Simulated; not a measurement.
Runs of the program on GdPd3. The structure is cubic, space group Pm-3m (No. 221). The conventional cell has a = 4.080 Å, b = 4.080 Å, c = 4.080 Å, α = 90.00°, β = 90.00°, γ = 90.00°. Around Gd (site symmetry m-3m) lie 12 Pd at 2.88 Å. Pd (site symmetry 4/mmm) is surrounded by 4 Gd at 2.88 Å and 8 Pd at 2.88 Å.

| task | level | cell | k mesh | cutoff (eV) | points for each segment of the path | gap on the mesh (eV) | pressure (GPa) | moment (μB) | relaxed volume (Å³/atom) |
| --- | --- | --- | --- | --- | --- | --- | --- | --- | --- |
| relaxation of cell and atoms | BLYP | relaxed | 7 × 7 × 7 | 420 | - | - | 0.0 | (b) | 18.94 |
| phonons | PBEsol | as given | 6 × 6 × 6 | 420 | - | none | - | 7.18 | - |
| band structure | LDA | as given | 7 × 7 × 7 | 420 | 14 | none | -5.5 | (a) | - |
| relaxation of cell and atoms | r2SCAN+rVV10 | relaxed | 7 × 7 × 7 | 500 | - | - | 0.0 | 7.06 | 17.13 |

Alike in all rows: potentials or basis built-in PAW; spin collinear, ferromagnetic start; smearing fermi-dirac 0.05 eV.

**Question.** Fill in the values left out.

**Answer.** (a) 7.04; (b) 7.03.

Caveats: spin-orbit coupling is left out, which moves the levels of the heavy elements; without U or exact exchange the f levels are misplaced, which can close gaps and shift moments and volumes; the PAW data sets come from PBE, with cores solved anew for the run's functional, which leaves a small shift of forces and pressure; the plane-wave basis is chosen anew once the cell has moved, so the energies of steps on either side of that aren't comparable (some runs); the volume moved by +12 % from the deposited cell, more than functionals usually miss (some runs); the magnetic or orbital state may not be the lowest (some runs).

A k mesh can miss the band edges, and the runs leave out spin-orbit coupling on Gd, Pd.

A gap of «none» marks a metal or a gap under the smearing width.

Runs at the PBE level aren't shown here.

Cost: 4 timed runs behind this took 57 s to 4.4 min of wall time each, on 2 threads of AMD EPYC (Zen 3). For example: LDA band structure (4 atoms), 57 s; BLYP cell relaxation (4 atoms), 82 s; PBEsol phonon run, 4.4 min. Launch command: `dft run input.yaml --threads 2 --pin off --max-ram 5120MiB --backend cpu --events-out ev --progress --plain --runs-dir out`. This isn't a like-for-like benchmark. The hosts were shared with other jobs. The program was a development build.
